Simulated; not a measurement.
Runs of the program on ZrTiN2. It takes space group P4/mmm (No. 123, tetragonal). The conventional cell has a = 3.159 Å, b = 3.159 Å, c = 4.460 Å, α = 90.00°, β = 90.00°, γ = 90.00°. Zr (site symmetry 4/mmm) has 6 N at 2.23 Å as nearest neighbours. Ti (site symmetry 4/mmm) has 6 N at 2.23 Å as nearest neighbours. Around N (site symmetry 4/mmm) lie 2 Ti at 2.23 Å and 4 Zr at 2.23 Å. N (site symmetry 4/mmm) is surrounded by 2 Zr at 2.23 Å and 4 Ti at 2.23 Å. The cell comes from a database or a generator and needn't be the stable form of this composition.

```tsv
task	level	potentials or basis	k mesh	cutoff (eV)	smearing	basis error allowed	mesh quality	gap on the mesh (eV)	pressure (GPa)
band structure	PBEsol	all-electron LAPW, scalar-relativistic	8 × 8 × 6	286	fermi-dirac 0.05 eV	0.002 eV/atom	not flagged	-	-10.0
band structure	LDA	all-electron LAPW, scalar-relativistic	8 × 8 × 6	285	fermi-dirac 0.05 eV	0.002 eV/atom	not flagged	-	-15.3
band structure	PBEsol	all-electron LAPW, inner shells corrected to Dirac's equation	8 × 8 × 6	286	fermi-dirac 0.05 eV	0.002 eV/atom	not flagged	-	-9.9
single point	PBEsol	all-electron LAPW, scalar-relativistic	8 × 8 × 6	310	fermi-dirac 0.05 eV	0.001 eV/atom	not flagged	none	-10.0
band structure	PBEsol	all-electron PAW datasets made for the crystal	8 × 8 × 6	340	fermi-dirac 0.05 eV	-	not flagged	-	-10.0
band structure	PBEsol	all-electron LAPW, non-relativistic	8 × 8 × 6	286	fermi-dirac 0.05 eV	0.002 eV/atom	not flagged	-	(a)
single point	PBEsol	all-electron LAPW, scalar-relativistic	5 × 5 × 4	286	fermi-dirac 0.03 eV	0.002 eV/atom	coarse	none	-10.3
phonons	PBEsol	all-electron LAPW, scalar-relativistic	8 × 8 × 6	303	fermi-dirac 0.05 eV	0.002 eV/atom	not flagged	none	-
```

Alike in all rows: no spin polarisation; cell as given.

Task: Estimate the missing entries.

Result: (a) -8.6.

Caveats: some runs use coarse meshes; relativity is left out, which matters for the heavier elements (some runs); the k mesh is thin for a metal, which can move the energy by tens of meV per atom (some runs); a metal's response needs a denser mesh (some runs).

A k mesh can miss the band edges, and the runs leave out spin-orbit coupling on Zr.

A gap of «none» marks a metal or a gap under the smearing width.

Not every run made on this cell is shown here.

Wall-clock times: PBEsol single point (2 runs, 4 atoms), 5.9 to 21 s each; LDA band structure (4 atoms), 20 s; PBEsol band structure (4 runs, 4 atoms), 17 to 22 s each; PBEsol phonon run, 3.4 min. They ran on 2 threads of Arm Neoverse V1 or Arm Neoverse V2. Launch command: `dft run input.yaml --threads 2 --pin off --max-ram 8192MiB --backend cpu --events-out ev --progress --plain --runs-dir out`. The times give a sense of scale, and aren't a controlled comparison. The hosts were shared, so the times are rough. The program was a development build.
